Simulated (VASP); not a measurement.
**RbCl: single point with PBE**

Crystal: RbCl.

```xyz
2
Lattice="3.9360 0.0000 0.0000 0.0000 3.9360 0.0000 0.0000 0.0000 3.9360" Properties=species:S:1:pos:R:3 pbc="T T T"
Rb    0.0000    0.0000    0.0000
Cl    1.9680    1.9680    1.9680
```

Measurements of this composition are mostly on another form, of space group No. 225.

```yaml
Program: VASP 6.6.1
Task: single point
Functional: PBE
Potentials_or_basis: VASP PAW PBE potentials, release 64 (Rb_sv_GW, Cl_GW)
Cutoff: 550 eV
k_mesh: 7 × 7 × 7
Occupations: gaussian, width 0.05 eV
Spin: no spin polarisation
```

| Property | Result |
| --- | --- |
| Pressure | 0.9 GPa |
| Band gap on the k mesh | 4.99 eV, indirect (least direct gap 5.06 eV) |

Levels at points of the mesh, in eV from the valence-band top:
```csv
k point,band 5,band 6,band 7,band 8,band 9,band 10,band 11,band 12
"(0.00, 0.00, 0.00)",-8.45,-0.07,-0.07,-0.07,4.99,6.26,6.26,10.98
```

It took 23 s on 1 thread of Intel(R) Xeon(R) Platinum 8488C (Sapphire Rapids), on a shared host, peak memory 0.17 GiB.

Caveat: an odd mesh through Γ misses points on the zone boundary, where band edges often lie. As with any semilocal functional, this PBE gap is likely too small.
